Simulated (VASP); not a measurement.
# Ba3MgNb2O9 (P-3m1) in VASP: electric field gradients with PBE

Aim: the electric field gradients of Ba3MgNb2O9 with PBE.

All numbers are computed with VASP 6.6.1; they aren't measurements. Logs are shortened: lines on timing, memory, paths and dates and some standing lists are left out, and cuts for length are marked.

### 1 The crystal as given

The structure is trigonal, space group P-3m1 (No. 164). Conventional cell: a = 5.775 Å, b = 5.775 Å, c = 7.088 Å, α = 90.00°, β = 90.00°, γ = 120.00°. Ba (site symmetry 3m) is surrounded by 12 O at 2.88 to 2.92 Å. Around Ba (site symmetry -3m) lie 12 O at 2.87 to 2.89 Å. Mg (site symmetry -3m) is surrounded by 6 O at 2.11 Å. Nb (site symmetry 3m) has 6 O at 1.93 to 2.10 Å as nearest neighbours. O (site symmetry 2/m) has 2 Nb at 2.10 Å as nearest neighbours. Around O (site symmetry m) lie 1 Nb at 1.93 Å and 1 Mg at 2.11 Å.

### 2 Electric field gradients, PBE

Contents of INCAR:

```
ALGO = Fast
EDIFF = 1E-8
ENCUT = 520
GGA = PE
ISIF = 2
ISMEAR = -1
LASPH = T
LCHARG = F
LEFG = T
LREAL = Auto
LWAVE = F
NBANDS = 69
NELM = 80
PREC = Accurate
SIGMA = 0.02
```

Contents of KPOINTS:

```
k-points
0
Gamma
  5 5 3
```

Contents of POSCAR:

```
Ba3MgNb2O9
1.0
    5.7754409708      0.0000000000      0.0000000000
   -2.8877204854      5.0016785988      0.0000000000
    0.0000000000      0.0000000000      7.0876200000
Ba Mg Nb O
3 1 2 9
Direct
    0.3333333333      0.6666666667      0.6681400000
    0.6666666667      0.3333333333      0.3318600000
    0.0000000000      0.0000000000      0.0000000000
    0.0000000000      0.0000000000      0.5000000000
    0.3333333333      0.6666666667      0.1792100000
    0.6666666667      0.3333333333      0.8207900000
    0.5000000000      0.0000000000      0.0000000000
    0.0000000000      0.5000000000      0.0000000000
    0.5000000000      0.5000000000      0.0000000000
    0.1706100000      0.3412200000      0.3257000000
    0.6587800000      0.8293900000      0.3257000000
    0.1706100000      0.8293900000      0.3257000000
    0.3412200000      0.1706100000      0.6743000000
    0.8293900000      0.6587800000      0.6743000000
    0.8293900000      0.1706100000      0.6743000000
```

Potentials or basis: VASP PAW PBE potentials, release 64 (Ba_sv, Mg, Nb_sv, O).

Run with:

```sh
> cat potpaw_PBE.64/Ba_sv/POTCAR potpaw_PBE.64/Mg/POTCAR potpaw_PBE.64/Nb_sv/POTCAR potpaw_PBE.64/O/POTCAR > POTCAR
> mpirun -np 1 vasp_std > vasp.out
```

OUTCAR:

```text
EDIFF = 1E-8
   ENCUT = 520
   GGA = PE
   ISIF = 2
   ISMEAR = -1
   LASPH = T
   LREAL = Auto
   NELM = 80
   PREC = Accurate

 ion  position               nearest neighbor table
   1  0.333  0.667  0.668-   8 2.88   7 2.88   9 2.88  14 2.89  13 2.89  15 2.89  15 2.89  14 2.89
                            13 2.89  12 2.92  11 2.92  10 2.92   5 3.47   6 3.51   6 3.51   6 3.51
   2  0.667  0.333  0.332-   8 2.88   7 2.88   9 2.88  10 2.89  11 2.89  12 2.89  12 2.89  10 2.89
                            11 2.89  15 2.92  13 2.92  14 2.92   6 3.47   5 3.51   5 3.51   5 3.51
   3  0.000  0.000  0.000-  11 2.87  13 2.87  12 2.87  15 2.87  14 2.87  10 2.87   7 2.89   7 2.89
                             9 2.89   8 2.89   8 2.89   9 2.89   4 3.54   4 3.54   6 3.57   5 3.57
   4  0.000  0.000  0.500-  11 2.11  13 2.11  12 2.11  15 2.11  14 2.11  10 2.11   1 3.54   2 3.54
                             2 3.54   1 3.54   2 3.54   1 3.54   3 3.54   3 3.54
   5  0.333  0.667  0.179-  12 1.93  11 1.93  10 1.93   8 2.10   7 2.10   9 2.10   1 3.47   2 3.51
                             2 3.51   2 3.51   3 3.57   3 3.57   3 3.57   1 3.62
   6  0.667  0.333  0.821-  15 1.93  13 1.93  14 1.93   8 2.10   7 2.10   9 2.10   2 3.47   1 3.51
                             1 3.51   1 3.51   3 3.57   3 3.57   3 3.57   2 3.62
   7  0.500  0.000  0.000-   5 2.10   6 2.10   1 2.88   2 2.88   3 2.89   3 2.89
   8  0.000  0.500  0.000-   5 2.10   6 2.10   1 2.88   2 2.88   3 2.89   3 2.89
   9  0.500  0.500  0.000-   5 2.10   6 2.10   1 2.88   2 2.88   3 2.89   3 2.89
  10  0.171  0.341  0.326-   5 1.93   4 2.11   3 2.87   2 2.89   2 2.89   1 2.92
  11  0.659  0.829  0.326-   5 1.93   4 2.11   3 2.87   2 2.89   2 2.89   1 2.92
  12  0.171  0.829  0.326-   5 1.93   4 2.11   3 2.87   2 2.89   2 2.89   1 2.92
  13  0.341  0.171  0.674-   6 1.93   4 2.11   3 2.87   1 2.89   1 2.89   2 2.92
  14  0.829  0.659  0.674-   6 1.93   4 2.11   3 2.87   1 2.89   1 2.89   2 2.92
  15  0.829  0.171  0.674-   6 1.93   4 2.11   3 2.87   1 2.89   1 2.89   2 2.92

  LATTYP: Found a hexagonal cell.
 ALAT       =     5.7754409708
 C/A-ratio  =     1.2271997993

  Lattice vectors:

 A1 = (   5.7754409708,   0.0000000000,   0.0000000000)
 A2 = (  -2.8877204854,   5.0016785988,   0.0000000000)
 A3 = (   0.0000000000,   0.0000000000,   7.0876200000)

Analysis of symmetry for initial positions (statically):
=====================================================================
 Subroutine PRICEL returns:
 Original cell was already a primitive cell.

 Routine SETGRP: Setting up the symmetry group for a
 hexagonal supercell.

 Subroutine GETGRP returns: Found 12 space group operations
 (whereof 12 operations were pure point group operations)
 out of a pool of 24 trial point group operations.

The static configuration has the point symmetry D_3d.

Analysis of symmetry for dynamics (positions and initial velocities):
=====================================================================
 Subroutine PRICEL returns:
 Original cell was already a primitive cell.

 Routine SETGRP: Setting up the symmetry group for a
 hexagonal supercell.

 Subroutine GETGRP returns: Found 12 space group operations
 (whereof 12 operations were pure point group operations)
 out of a pool of 24 trial point group operations.

The dynamic configuration has the point symmetry D_3d.

 Subroutine INISYM returns: Found 12 space group operations
 (whereof 12 operations are pure point group operations),
 and found     1 'primitive' translations

----------------------------------------------------------------------------------------

                                     Primitive cell

  volume of cell :     204.7394

  direct lattice vectors                    reciprocal lattice vectors
     5.775440971  0.000000000  0.000000000     0.173146952  0.099966439  0.000000000
    -2.887720485  5.001678599  0.000000000     0.000000000  0.199932879  0.000000000
     0.000000000  0.000000000  7.087620000     0.000000000  0.000000000  0.141091086

  length of vectors
     5.775440971  5.775440971  7.087620000     0.199932879  0.199932879  0.141091086

  position of ions in fractional coordinates (direct lattice)
     0.333333333  0.666666667  0.668140000
[... 138 lines left out ...]

  energy without entropy =     -116.10429615  energy(sigma->0) =     -116.10429615

 E-fermi :   4.1474     XC(G=0): -10.9267

 val. band max:        3.5275140661   @ k =   0.0000   0.2000   0.3333
 cond. band min:       6.3525568996   @ k =   0.0000   0.0000   0.0000
 fundamental gap:      2.8250428335
 Fermi energy:         4.1474017807

 k-point     1 :       0.0000    0.0000    0.0000
  band No.  band energies     occupation
      1     -50.9586      2.00000
      2     -50.9568      2.00000
      3     -27.1529      2.00000
      4     -27.1529      2.00000
      5     -27.1490      2.00000
      6     -27.1181      2.00000
[... 841 lines left out ...]
     67      11.0581      0.00000
     68      11.1435      0.00000
 [bands above 68 left out]

------------------------ aborting loop because EDIFF is reached ----------------------------------------

  FORCE on cell =-STRESS in cart. coord.  units (eV):
  Direction    XX          YY          ZZ          XY          YZ          ZX
  --------------------------------------------------------------------------------------
  -------------------------------------------------------------------------------------
  Total        5.2954446      5.2954446      5.4763276     -0.0000000      0.0000000      0.0000000
  in kB       41.4392280     41.4392280     42.8547188     -0.0000000      0.0000000      0.0000000
  external PRESSURE =      41.9110583 kB  Pullay stress =       0.0000000 kB

 VOLUME and BASIS-vectors are now :
 -----------------------------------------------------------------------------
  energy-cutoff  :      520.00
  volume of cell :      204.74
      direct lattice vectors                 reciprocal lattice vectors
     5.775440971  0.000000000  0.000000000     0.173146952  0.099966439  0.000000000
    -2.887720485  5.001678599  0.000000000     0.000000000  0.199932879  0.000000000
     0.000000000  0.000000000  7.087620000     0.000000000  0.000000000  0.141091086

 POSITION                                       TOTAL-FORCE (eV/Angst)
 -----------------------------------------------------------------------------------
     -0.00000      3.33445      4.73552         0.000000     -0.000000     -0.065951
      2.88772      1.66723      2.35210        -0.000000      0.000000      0.065951
      0.00000      0.00000      0.00000         0.000000      0.000000     -0.000000
      0.00000      0.00000      3.54381        -0.000000      0.000000     -0.000000
     -0.00000      3.33445      1.27017        -0.000000     -0.000000      0.062086
      2.88772      1.66723      5.81745         0.000000      0.000000     -0.062086
      2.88772      0.00000      0.00000        -0.000000      0.000000     -0.000000
     -1.44386      2.50084      0.00000         0.000000      0.000000     -0.000000
      1.44386      2.50084      0.00000        -0.000000      0.000000     -0.000000
      0.00000      1.70667      2.30844        -0.000000      0.112403     -0.001028
      1.40970      4.14834      2.30844        -0.097344     -0.056201     -0.001028
     -1.40970      4.14834      2.30844         0.097344     -0.056201     -0.001028
      1.47802      0.85334      4.77918         0.097344      0.056201      0.001028
      2.88772      3.29501      4.77918         0.000000     -0.112403      0.001028
      4.29742      0.85334      4.77918        -0.097344      0.056201      0.001028
 -----------------------------------------------------------------------------------
    total drift:                               -0.000000      0.000000      0.000000

  FREE ENERGIE OF THE ION-ELECTRON SYSTEM (eV)
  ---------------------------------------------------
  free  energy   TOTEN  =      -116.1042961481 eV

  energy  without entropy=     -116.1042961481  energy(sigma->0) =     -116.10429615

 Electric field gradients (V/A^2)
---------------------------------------------------------------------
 ion       V_xx      V_yy      V_zz      V_xy      V_xz      V_yz
---------------------------------------------------------------------
   1      -2.167    -2.168     4.335    -0.000     0.000    -0.000
   2      -2.167    -2.168     4.335    -0.000     0.000    -0.000
   3       2.484     2.484    -4.968    -0.000    -0.000     0.000
   4       0.373     0.373    -0.746     0.000     0.000    -0.000
   5      -5.869    -5.869    11.738     0.000    -0.000     0.000
   6      -5.869    -5.869    11.738     0.000    -0.000     0.000
   7      -8.393    14.137    -5.744     0.001     0.000    -6.776
   8       8.504    -2.760    -5.744     9.756     5.868     3.388
   9       8.504    -2.761    -5.743    -9.756    -5.868     3.388
  10       1.718    -6.562     4.844     0.000    -0.000     1.203
  11      -4.492    -0.352     4.844    -3.585    -1.042    -0.601
  12      -4.492    -0.352     4.844     3.586     1.042    -0.601
  13      -4.492    -0.352     4.844    -3.585    -1.042    -0.601
  14       1.718    -6.562     4.844     0.000    -0.000     1.203
  15      -4.492    -0.352     4.844     3.586     1.042    -0.601
---------------------------------------------------------------------

 Electric field gradients after diagonalization (V/A^2)
 (convention: |V_zz| > |V_xx| > |V_yy|)
----------------------------------------------------------------------
 ion       V_xx      V_yy      V_zz     asymmetry (V_yy - V_xx)/ V_zz
----------------------------------------------------------------------
   1      -2.168    -2.167     4.335       0.000
   2      -2.168    -2.167     4.335       0.000
   3       2.484     2.484    -4.968       0.000
   4       0.373     0.373    -0.746       0.000
   5      -5.869    -5.869    11.738       0.000
   6      -5.869    -5.869    11.738       0.000
   7      -8.393    -7.834    16.226       0.034
   8      -8.393    -7.834    16.226       0.034
   9      -8.393    -7.833    16.226       0.035
  10       4.970     1.718    -6.687       0.486
  11       4.970     1.718    -6.687       0.486
  12       4.970     1.719    -6.688       0.486
  13       4.970     1.718    -6.687       0.486
  14       4.970     1.718    -6.687       0.486
  15       4.970     1.719    -6.688       0.486
----------------------------------------------------------------------

           NMR quadrupolar parameters

 Cq : quadrupolar parameter    Cq=e*Q*V_zz/h
 eta: asymmetry parameters     (V_yy - V_xx)/ V_zz
 Q  : nuclear electric quadrupole moment in mb (millibarn)
----------------------------------------------------------------------
 ion       Cq(MHz)       eta       Q (mb)
----------------------------------------------------------------------
   1       0.010       0.000       1.000
   2       0.010       0.000       1.000
   3      -0.012       0.000       1.000
   4      -0.002       0.000       1.000
   5       0.028       0.000       1.000
   6       0.028       0.000       1.000
   7       0.039       0.034       1.000
   8       0.039       0.034       1.000
   9       0.039       0.035       1.000
  10      -0.016       0.486       1.000
  11      -0.016       0.486       1.000
  12      -0.016       0.486       1.000
  13      -0.016       0.486       1.000
  14      -0.016       0.486       1.000
  15      -0.016       0.486       1.000
----------------------------------------------------------------------
```

Run time: 18 min. Hardware: 1 thread of Intel Xeon 6975P-C (Granite Rapids), shared host; peak memory 0.44 GiB.

Results:

```yaml
Free_energy: -116.1043 eV
Pressure: 4.2 GPa
Largest_force: 0.112 eV/Å
Band_gap_on_the_k_mesh: 2.83 eV, indirect (least direct gap 2.99 eV)
```

Forces in eV/Å, atoms in the order of the input:
```
Ba   0.000  0.000 -0.066
Ba   0.000  0.000  0.066
Ba   0.000  0.000  0.000
Mg   0.000  0.000  0.000
Nb   0.000  0.000  0.062
Nb   0.000  0.000 -0.062
O    0.000  0.000  0.000
O    0.000  0.000  0.000
O    0.000  0.000  0.000
O    0.000  0.112 -0.001
O   -0.097 -0.056 -0.001
O    0.097 -0.056 -0.001
O    0.097  0.056  0.001
O    0.000 -0.112  0.001
O   -0.097  0.056  0.001
```

Electric field gradients, principal values (V/Å²):
| atom | Vxx | Vyy | Vzz |
| --- | --- | --- | --- |
| 1 Ba | -2.167 | -2.168 | 4.335 |
| 2 Ba | -2.167 | -2.168 | 4.335 |
| 3 Ba | 2.484 | 2.484 | -4.968 |
| 4 Mg | 0.373 | 0.373 | -0.746 |
| 5 Nb | -5.869 | -5.869 | 11.738 |
| 6 Nb | -5.869 | -5.869 | 11.738 |
| 7 O | -7.834 | -8.393 | 16.226 |
| 8 O | -7.834 | -8.393 | 16.226 |
| 9 O | -7.833 | -8.393 | 16.226 |
| 10 O | 1.718 | 4.970 | -6.687 |
| 11 O | 1.718 | 4.970 | -6.687 |
| 12 O | 1.719 | 4.970 | -6.688 |
| 13 O | 1.718 | 4.970 | -6.687 |
| 14 O | 1.718 | 4.970 | -6.687 |
| 15 O | 1.719 | 4.970 | -6.688 |

Caveat: spin-orbit coupling is left out, which moves the levels of the heavy elements; an odd mesh through Γ misses points on the zone boundary, where band edges often lie. As with any semilocal functional, this PBE gap is likely too small.
